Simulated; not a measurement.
Clean, relaxed (100) surface of InP, space group Fm-3m (No. 225) (top face towards +c; atoms held fixed, by place in the list: 1, 2):

```xyz
6
Lattice="3.8602 0.0000 0.0000 0.0000 3.8602 0.0000 0.0000 0.0000 22.4591" Properties=species:S:1:pos:R:3 pbc="T T T"
In    1.9301    1.9301    8.5000
P     0.0000    0.0000    8.5000
In    0.0000    0.0000   11.2402
P     1.9301    1.9301   11.1856
In    1.9301    1.9301   13.8422
P     0.0000    0.0000   13.9957
```

Level of theory: DFT PBEsol, scalar-relativistic, plane waves, PAW. Cutoff 420 eV; k points 8×8×1 on the computed 6-atom cell (Γ-centred); Gaussian smearing, width 0.10 eV; no spin polarisation. The cell repeats along c with a dipole correction in the vacuum.

Au (atom) is adsorbed on the top face, one adsorbate per 14.9 Å², and relaxed from 3 starting sites (fractions of a and b). E_ads counts from the clean slab and the free adsorbate (spin-polarised where it has unpaired electrons); negative means bound. Heights count from the highest slab atom after relaxation. Δφ is the top face's. Δp counts per cell along +c. Bonded neighbours lie within 1.25 times the sum of covalent radii (1.35 for H) and, on that scale, within 12 % of the closest. With the adsorbate the cell is lengthened along c to keep the vacuum.

```
                        start ends at E_ads (eV) height (Å) shortest contact  Δφ (eV)  Δp (e·Å)
      top (P) at (0.00, 0.00) (0.00, 0.00), 1 bonded neighbour (P), largest slab move 0.5 Å       -2.69        2.24       Au–P 2.24 Å    -1.09    +0.059
 hollow (P-P) at (0.00, 0.50) (0.00, 0.50), 4 bonded neighbours (In and P), largest slab move 0.8 Å       -3.00        1.36       Au–P 2.36 Å    -0.39    -0.004
bridge (In-P) at (0.75, 0.25) (0.83, 0.17), 2 bonded neighbours (In and P)       -2.74        2.02       Au–P 2.31 Å    -0.75    +0.031
```

Among the sites tried, the lowest end comes from the hollow (P-P) at (0.00, 0.50) start; other sites may lie lower.

Each end is the local minimum or symmetric point that its start leads to. The slab is only 5.5 Å thick, so the energies aren't converged with thickness.

For at least one of the starts the bottom face's work function also shifts by over 0.1 eV: the slab is too thin to screen the adsorbate, so the work functions aren't converged with thickness.

The adsorbed runs have no spin polarisation, so weakly bound open-shell ends lie too high.

The reference crystal is the rock-salt form of InP, which isn't its usual structure.

Wall-clock times, where recorded: PBEsol cell relaxation (2 atoms), 14 s on 2 threads; PBEsol single point, 53 s on one thread; PBEsol relaxation (4 runs, 6 to 7 atoms), 31 s to 2.5 min each on 2 threads. They ran on various Arm Neoverse and Intel Xeon processors (where recorded). Launch command of the longest: `dft run input.yaml --threads 2 --pin off --max-ram 5120MiB --backend cpu --events-out ev --progress --plain --runs-dir out`. This isn't a like-for-like benchmark. Some hosts were shared, and the program was a development build.
